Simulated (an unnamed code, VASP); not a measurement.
Given: the input of a run of VASP 6.6.1 on MoP.

INCAR

```
SYSTEM = MoP
PREC = Accurate
ENCUT = 520
EDIFF = 1E-6
ISMEAR = 0
SIGMA = 0.02
LREAL = .False.
LASPH = .True.
NELM = 100
ALGO = Normal
ISIF = 2
LWAVE = .False.
LCHARG = .True.
GGA = PE
LELF = .True.
LVHAR = .True.
NBANDS = 16
```

File KPOINTS:

```
Automatic mesh
0
Gamma
  10 10 8
  0 0 0
```

File POSCAR:

```
MoP
3.223
    1.000000000000      0.000000000000      0.000000000000
   -0.500000000000      0.866025403785      0.000000000000
    0.000000000000      0.000000000000      0.990071362085
Mo P
1 1
Direct
    0.0000000000      0.0000000000      0.0000000000
    0.3333333333      0.6666666667      0.5000000000
```

Potentials or basis: VASP PAW PBE potentials, release 64 (Mo_sv, P).

Run with:

```bash
$ cat potpaw_PBE.64/Mo_sv/POTCAR potpaw_PBE.64/P/POTCAR > POTCAR
$ mpirun -np 1 vasp_std > vasp.out
```

Question: Translate it to the unnamed code. Potentials there: unnamed-code PAW.

Answer: As run (the cutoff follows the program's own potentials):

Contents of input.yaml:

```yaml
crystal:
  lattice:
    - [3.223, 0.0, 0.0]
    - [-1.6115, 2.7911998764, 0.0]
    - [0.0, 0.0, 3.191]
  atoms:
    - { symbol: Mo, position: [0.0, 0.0, 0.0] }
    - { symbol: P, position: [0.3333333333, 0.6666666667, 0.5] }
hamiltonian:
  xc: pbe
  pseudopotentials: { kind: paw }
kpoints:
  mp_grid: { grid: [10, 10, 8] }
scf:
  occupations: { method: gaussian, width: 0.02 }
output:
  forces: true
  stress: true
  eigenvalues: true
```

Potentials or basis: unnamed-code PAW.

Run with:

```bash
$ dft run input.yaml --threads 2 --pin off --max-ram 5632MiB --backend cpu --events-out ev --progress --plain --runs-dir out
```

Both were run:

|  | VASP | unnamed code | unnamed code less VASP |
| --- | --- | --- | --- |
| gap on the k mesh at the Fermi level (eV) | none | none | - |
| pressure (GPa) | 2.6 | 2.5 | -0.11 |
| largest component of the traceless stress (GPa) | 0.54 | 0.54 | -0.007 |

A gap of «none» marks a metal or a gap that the smearing closes.

Time and hardware:

|  | VASP | unnamed code |
| --- | --- | --- |
| wall time | not given | 3.1 s |
| run on | 1 core | 2 threads |
| processor | Intel Xeon Platinum 8488C (Sapphire Rapids) | Intel Xeon at 2.5 GHz (Skylake/Cascade Lake) |
| launch command | `mpirun -np 1 vasp_std > vasp.out` | `dft run input.yaml --threads 2 --pin off --max-ram 5632MiB --backend cpu --events-out ev --progress --plain --runs-dir out` |

Each run was timed once on a shared host, so it is rough. A run may also have computed things that aren't shown. The unnamed code was a development build. These times show the scale of the cost.
